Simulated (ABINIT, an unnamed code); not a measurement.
Given: the input of a run of the unnamed code on Mo2C. Atoms were shifted at random by some hundredths of an Å from the given cell, which wasn't relaxed again for these runs. The cell comes from a database or a generator and needn't be the stable form of this composition.

input.yaml

```yaml
crystal:
  lattice:
    - [3.0560497016, 0.0, 0.0]
    - [-1.5280248508, 2.6466166768, 0.0]
    - [0.0, 0.0, 4.63895685]
  atoms:
    - { symbol: Mo, position: [0.663987, 0.325702, 0.759058] }
    - { symbol: Mo, position: [0.333659, 0.674301, 0.24606] }
    - { symbol: C, position: [0.010158, 0.013204, 0.500487] }
kpoints:
  mp_grid: { grid: [10, 10, 6] }
scf:
  occupations: { method: fermi_dirac, width: 0.05 }
hamiltonian:
  xc: pbesol
  pseudopotentials: { kind: all_electron, lapw: { basis_error: 0.001 } }
output:
  forces: true
  stress: true
  eigenvalues: true
  populations: true
```

Potentials or basis: all-electron LAPW, scalar-relativistic.

Command:

```bash
$ dft run input.yaml --threads 2 --pin off --max-ram 8192MiB --backend cpu --events-out ev --progress --plain --runs-dir out
```

Problem. Translate it to ABINIT 10.8.3 (patched build). Potentials or basis there: PseudoDojo NC SR PBEsol v0.4.1 standard, cutoff 1116 eV.

Solution. As run (cutoffs and basis follow the program's own potentials, and thresholds, step limits or extra output files can differ):

The input run.abi:

```
pp_dirpath "./"
pseudos "Mo.upf, C.upf"

acell 3*1.0
rprim
     5.7750969593     0.0000000000     0.0000000000
    -2.8875484796     5.0013806760     0.0000000000
     0.0000000000     0.0000000000     8.7663579505
ntypat 2
znucl 42 6
natom 3
typat 1 1 2
xcart
     2.8941089898     1.6289596889     6.6541741332
    -0.0201637510     3.3724359912     2.1570500373
     0.0205362448     0.0660382304     4.3874481916
chkprim 0
chksymtnons 0
tolsym 1.0e-6

ecut 41.0

kptopt 1
ngkpt 10 10 6
nshiftk 1
shiftk 0.0 0.0 0.0

ixc -116133

nband 20
occopt 3
tsmear 0.05 eV

nstep 100
tolvrs 1.0e-10

iomode 3
prtwf 0
prtden 0
prteig 0
prtebands 0
```

Potentials or basis: PseudoDojo NC SR PBEsol v0.4.1 standard.

Command:

```sh
$ abinit run.abi > log 2>&1
```

Both were run:

|  | unnamed code | ABINIT |
| --- | --- | --- |
| Pressure | -7.8 GPa | -7.3 GPa |
| Largest force | 1.071 eV/Å | 1.039 eV/Å |

Where the unnamed code's input types no cutoff or centring, it takes its own default and a Γ-centred mesh.

Pressure is positive in compression.

Wall-clock times with 3 atoms in the input: PBEsol single point in the unnamed code, 3.3 min on 2 threads, on Arm Neoverse V1. Time covers all that its run computed. The hosts were shared with other jobs. The unnamed code was a development build.
